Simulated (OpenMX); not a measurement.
# InRh (Pm-3m) in OpenMX: further runs

Aim: see how the results for InRh move with the level of theory and the settings. Levels: PBE, PBE+D3. Tasks: single point.

Everything below comes from runs of OpenMX 3.8.5. Logs are shortened: lines on timing, memory, paths and dates and some standing lists are left out, and cuts for length are marked.

## 1. The crystal as given

Symmetry: Pm-3m, No. 221, cubic system. The conventional cell has a = 3.196 Å, b = 3.196 Å, c = 3.196 Å, α = 90.00°, β = 90.00°, γ = 90.00°. In (site symmetry m-3m) is surrounded by 8 Rh at 2.77 Å. Rh (site symmetry m-3m) has 8 In at 2.77 Å as nearest neighbours.

## 2. Single point, PBE

The input, run.py:

```python
from ase.io import read
from ase.calculators.openmx import OpenMX

atoms = read('InRh.xyz')

def calculator():
    omx = OpenMX(
        label='InRh',
        command='openmx',
        nohup=True,
        xc='GGA-PBE',
        kpts=(7, 7, 7),
        system_currentdirectory='./',
        data_path='./DFT_DATA13',
        level_of_fileout=0,
        definition_of_atomic_species=[['In', 'In7.0-s3p2d2', 'In_PBE13'], ['Rh', 'Rh7.0-s3p2d2', 'Rh_PBE13']],
        atoms_speciesandcoordinates_unit='Ang',
        atoms_speciesandcoordinates=[['1', 'In', '0', '0', '0', 6.5, 6.5], ['2', 'Rh', '0', '0', '0', 7.5, 7.5]],
        scf_spinpolarization='off',
        scf_electronictemperature=580.226,
        scf_energycutoff=500.0,
        scf_maxiter=100,
        scf_eigenvaluesolver='band',
        scf_mixing_type='rmm-diisk',
        scf_init_mixing_weight=0.05,
        scf_min_mixing_weight=0.001,
        scf_max_mixing_weight=0.3,
        scf_mixing_history=25,
        scf_mixing_startpulay=8,
        scf_criterion=1e-08,
    )
    return omx

atoms.calc = calculator()
print('stress_eV_A3', atoms.get_stress().round(8).tolist())
print('forces_eV_A', atoms.get_forces().round(6).tolist())
print('energy_eV', round(atoms.get_potential_energy(), 6))
```

The input, InRh.xyz:

```xyz
2
Lattice="3.1960000000 0.0000000000 0.0000000000 0.0000000000 3.1960000000 0.0000000000 0.0000000000 0.0000000000 3.1960000000" Properties=species:S:1:pos:R:3 pbc="T T T"
In     1.5980000000      1.5980000000      1.5980000000
Rh     0.0000000000      0.0000000000      0.0000000000
```

Potentials or basis: OpenMX 2013 PBE set, In7.0-s3p2d2, Rh7.0-s3p2d2, grid cutoff 500 Ry.

On the command line:

```console
$ python run.py > run.log
```

The log of the run:

```text
Required cutoff energy (Ryd) for 3D-grids = 500.0000
      Used cutoff energy (Ryd) for 3D-grids = 477.2953, 477.2953, 477.2953
  Num. of grids of a-, b-, and c-axes = 42, 42, 42

  Num.Grid1.    42
  Num.Grid2.    42
  Num.Grid3.    42

  Cell_Volume =    220.301177908291 (Bohr^3)
  GridVol     =      0.002973506882 (Bohr^3)
  Cell vectors (bohr) of the grid cell (gtv)
    gtv_a =  0.143799149036,  0.000000000000,  0.000000000000
    gtv_b =  0.000000000000,  0.143799149036,  0.000000000000
    gtv_c =  0.000000000000,  0.000000000000,  0.143799149036
    |gtv_a| =  0.143799149036
    |gtv_b| =  0.143799149036
    |gtv_c| =  0.143799149036

***********************************************************

***********************************************************
                  SCF history at MD= 1
***********************************************************

   SCF=   1  NormRD=  1.000000000000  Uele= -21.184294826325
   SCF=   2  NormRD=  0.635096309919  Uele= -21.219791823793
   SCF=   3  NormRD=  0.559755085541  Uele= -21.273808809294
   SCF=   4  NormRD=  0.349099158676  Uele= -21.449246753595
   SCF=   5  NormRD=  0.225891239470  Uele= -21.560023638617
   SCF=   6  NormRD=  0.156269178512  Uele= -21.617019482463
   SCF=   7  NormRD=  0.110208138310  Uele= -21.648634330218
   SCF=   8  NormRD=  0.078184487910  Uele= -21.666498693510
   SCF=   9  NormRD=  0.002770021033  Uele= -21.693493382766
   SCF=  10  NormRD=  0.001117234690  Uele= -21.694017755761
   SCF=  11  NormRD=  0.001667778999  Uele= -21.694694322673
   SCF=  12  NormRD=  0.000016934657  Uele= -21.694258368180
   SCF=  13  NormRD=  0.000001536746  Uele= -21.694259286033
   SCF=  14  NormRD=  0.000000070270  Uele= -21.694258858338
   SCF=  15  NormRD=  0.000000008934  Uele= -21.694258882361
   SCF=  16  NormRD=  0.000000004255  Uele= -21.694258884008

***********************************************************
        Total energy (Hartree) at MD = 1
***********************************************************

  Uele.        -21.694258884008

  Ukin.         81.325102414735
  UH0.       -2313.416168497541
  UH1.           0.006879422382
  Una.         -67.111212041964
  Unl.         -12.052808856833
  Uxc0.        -11.223936300129
  Uxc1.        -11.223936300129
  Ucore.      2192.168186275668
  Uhub.          0.000000000000
  Ucs.           0.000000000000
  Uzs.           0.000000000000
  Uzo.           0.000000000000
  Uef.           0.000000000000
  UvdW           0.000000000000
  Utot.       -141.527893883810

  Note:
[... 19 lines left out ...]
  (see also PRB 72, 045121(2005) for the energy contributions)

  Chemical potential (Hartree)      -0.162372011900

***********************************************************
           Eigenvalues (Hartree) of SCF KS-eq.
***********************************************************

   Chemical Potential (Hatree) =  -0.16237201189998
   Number of States            =  27.99999999999999
   Eigenvalues
              Up-spin           Down-spin

   kloop=0
   k1=  -0.42857 k2=  -0.42857 k3=  -0.42857

    1   -1.85623339221373  -1.85623339221373
    2   -1.85618869139444  -1.85618869139444
    3   -1.85618862144440  -1.85618862144440
    4   -0.71546302335275  -0.71546302335275
    5   -0.71481862880736  -0.71481862880736
    6   -0.71481860628480  -0.71481860628480
[... 13 lines left out ...]
   20    0.08662077917653   0.08662077917653
   21    0.19652422469399   0.19652422469399
   [... 17 higher levels ...]

   kloop=1
   k1=  -0.42857 k2=  -0.42857 k3=  -0.28571

    1   -1.85602738336393  -1.85602738336393
    2   -1.85598615470530  -1.85598615470530
    3   -1.85488658873681  -1.85488658873681
    4   -0.71655626836302  -0.71655626836302
    5   -0.71318121823645  -0.71318121823645
    6   -0.71317506354827  -0.71317506354827
[... 13 lines left out ...]
   20    0.17693234121150   0.17693234121150
   21    0.28829818341479   0.28829818341479
   [... 17 higher levels ...]

   [... 169 further k-points ...]

   kloop=171
   k1=   0.00000 k2=  -0.00000 k3=   0.00000

    1   -1.85224884295180  -1.85224884295180
    2   -1.85224882771318  -1.85224882771318
    3   -1.85224876246022  -1.85224876246022
    4   -0.72350890965590  -0.72350890965590
    5   -0.72350886967057  -0.72350886967057
    6   -0.70424144050356  -0.70424144050356
[... 13 lines left out ...]
   20    0.31508684871892   0.31508684871892
   21    0.82244456073482   0.82244456073482
   [... 17 higher levels ...]

***********************************************************
                   Mulliken populations
***********************************************************

  Total spin moment (muB)   0.000000000

                    Up spin      Down spin     Sum           Diff
      1   In      6.522061857  6.522061857  13.044123713   0.000000000
      2   Rh      7.477938143  7.477938143  14.955876287   0.000000000

 Sum of MulP: up   =    14.00000 down          =    14.00000
              total=    28.00000 ideal(neutral)=    28.00000

  Decomposed Mulliken populations

    1   In          Up spin      Down spin     Sum           Diff
            multiple
  s           0    0.649470792  0.649470792   1.298941585   0.000000000
   sum over m      0.649470792  0.649470792   1.298941585   0.000000000
  s           1    0.002323883  0.002323883   0.004647766   0.000000000
   sum over m      0.002323883  0.002323883   0.004647766   0.000000000
  s           2    0.003309279  0.003309279   0.006618559   0.000000000
   sum over m      0.003309279  0.003309279   0.006618559   0.000000000
   sum over m+mul  0.655103955  0.655103955   1.310207909   0.000000000
  px          0    0.255799355  0.255799355   0.511598710   0.000000000
  py          0    0.255800860  0.255800860   0.511601720   0.000000000
  pz          0    0.255800582  0.255800582   0.511601163   0.000000000
   sum over m      0.767400796  0.767400796   1.534801593   0.000000000
  px          1   -0.007691296 -0.007691296  -0.015382592   0.000000000
  py          1   -0.007691500 -0.007691500  -0.015382999   0.000000000
  pz          1   -0.007691444 -0.007691444  -0.015382888   0.000000000
   sum over m     -0.023074239 -0.023074239  -0.046148479   0.000000000
   sum over m+mul  0.744326557  0.744326557   1.488653114   0.000000000
  d3z^2-r^2   0    0.998005311  0.998005311   1.996010623   0.000000000
  dx^2-y^2    0    0.998005310  0.998005310   1.996010620   0.000000000
  dxy         0    0.995749333  0.995749333   1.991498667   0.000000000
  dxz         0    0.995749336  0.995749336   1.991498672   0.000000000
  dyz         0    0.995749311  0.995749311   1.991498622   0.000000000
   sum over m      4.983258601  4.983258601   9.966517203   0.000000000
  d3z^2-r^2   1    0.029106272  0.029106272   0.058212545   0.000000000
  dx^2-y^2    1    0.029106281  0.029106281   0.058212562   0.000000000
  dxy         1    0.027053395  0.027053395   0.054106789   0.000000000
  dxz         1    0.027053391  0.027053391   0.054106782   0.000000000
  dyz         1    0.027053404  0.027053404   0.054106809   0.000000000
   sum over m      0.139372744  0.139372744   0.278745487   0.000000000
   sum over m+mul  5.122631345  5.122631345  10.245262690   0.000000000

    2   Rh          Up spin      Down spin     Sum           Diff
            multiple
  s           0    0.184083851  0.184083851   0.368167702   0.000000000
   sum over m      0.184083851  0.184083851   0.368167702   0.000000000
  s           1   -0.020392831 -0.020392831  -0.040785662   0.000000000
   sum over m     -0.020392831 -0.020392831  -0.040785662   0.000000000
  s           2    0.004398653  0.004398653   0.008797306   0.000000000
   sum over m      0.004398653  0.004398653   0.008797306   0.000000000
   sum over m+mul  0.168089673  0.168089673   0.336179346   0.000000000
  px          0    0.999289075  0.999289075   1.998578151   0.000000000
  py          0    0.999289081  0.999289081   1.998578162   0.000000000
  pz          0    0.999289072  0.999289072   1.998578143   0.000000000
   sum over m      2.997867228  2.997867228   5.995734456   0.000000000
  px          1    0.073792385  0.073792385   0.147584770   0.000000000
  py          1    0.073792798  0.073792798   0.147585596   0.000000000
  pz          1    0.073792738  0.073792738   0.147585476   0.000000000
   sum over m      0.221377921  0.221377921   0.442755842   0.000000000
   sum over m+mul  3.219245149  3.219245149   6.438490299   0.000000000
  d3z^2-r^2   0    0.793158077  0.793158077   1.586316155   0.000000000
  dx^2-y^2    0    0.793158161  0.793158161   1.586316321   0.000000000
  dxy         0    0.843715399  0.843715399   1.687430798   0.000000000
  dxz         0    0.843715427  0.843715427   1.687430855   0.000000000
  dyz         0    0.843715045  0.843715045   1.687430090   0.000000000
   sum over m      4.117462110  4.117462110   8.234924219   0.000000000
  d3z^2-r^2   1   -0.006739589 -0.006739589  -0.013479178   0.000000000
  dx^2-y^2    1   -0.006739675 -0.006739675  -0.013479351   0.000000000
  dxy         1   -0.004459820 -0.004459820  -0.008919640   0.000000000
  dxz         1   -0.004459807 -0.004459807  -0.008919614   0.000000000
  dyz         1   -0.004459897 -0.004459897  -0.008919794   0.000000000
   sum over m     -0.026858788 -0.026858788  -0.053717577   0.000000000
   sum over m+mul  4.090603321  4.090603321   8.181206643   0.000000000

***********************************************************
       xyz-coordinates (Ang) and forces (Hartree/Bohr)
***********************************************************

<coordinates.forces
  2
    1    In     1.59800   1.59800   1.59800  -0.000000000035  0.000000000000  0.000000000000
    2    Rh     0.00000   0.00000   0.00000   0.000000000035  0.000000000000  0.000000000000
coordinates.forces>

***********************************************************
       Fractional coordinates of the final structure
***********************************************************

     1     In     0.50000000000000   0.50000000000000   0.50000000000000
     2     Rh     0.00000000000000   0.00000000000000   0.00000000000000
```

Run time: 3.1 min. Hardware: 1 thread of Intel Xeon 6975P-C (Granite Rapids), shared host; peak memory 0.92 GiB.

Results:

| Quantity | Value |
| --- | --- |
| Free energy | -3851.1827 eV |
| Pressure | 11.1 GPa |
| Band gap on the k mesh | none (metal or under the smearing width) |

Caveat: the basis of atomic orbitals isn't converged, which shifts pressures, moduli and gaps.

## 3. Single point, PBE+D3

run.py, as its differences from that of step 2:

```diff
@@ -2,2 +2,4 @@
 from ase.calculators.openmx import OpenMX
+from ase.calculators.mixing import SumCalculator
+from dftd3.ase import DFTD3
 
@@ -31,3 +33,3 @@
     )
-    return omx
+    return SumCalculator([omx, DFTD3(method='pbe', damping='d3zero')])
 
@@ -37 +39,2 @@
 print('energy_eV', round(atoms.get_potential_energy(), 6))
+print('dispersion_eV', round(atoms.calc.mixer.calcs[1].get_potential_energy(atoms), 6))
```

InRh.xyz is that of step 2.

Potentials or basis: OpenMX 2013 PBE set, In7.0-s3p2d2, Rh7.0-s3p2d2, grid cutoff 500 Ry.

On the command line:

```console
$ python run.py > run.log
```

It took 3.2 min on 1 thread of Intel Xeon 6975P-C (Granite Rapids), shared host; peak memory 0.92 GiB.

Results (log left out):

| Property | Result |
| --- | --- |
| Free energy | -3852.0488 eV |
| Pressure | 6.0 GPa |
| Band gap on the k mesh | none (metal or under the smearing width) |
| Dispersion energy per atom | -0.433 eV |

Levels at points of the mesh, in eV from the Fermi level:
| k point | band 11 | band 12 | band 13 | band 14 | band 15 | band 16 | band 17 | band 18 |
| --- | --- | --- | --- | --- | --- | --- | --- | --- |
| (0.00, 0.00, 0.00) | -3.53 | -1.34 | -1.34 | -1.34 | 4.69 | 4.69 | 4.69 | 11.71 |

Caveat: the basis of atomic orbitals isn't converged, which shifts pressures, moduli and gaps; pairwise dispersion overbinds metals, which lowers pressure and volume.
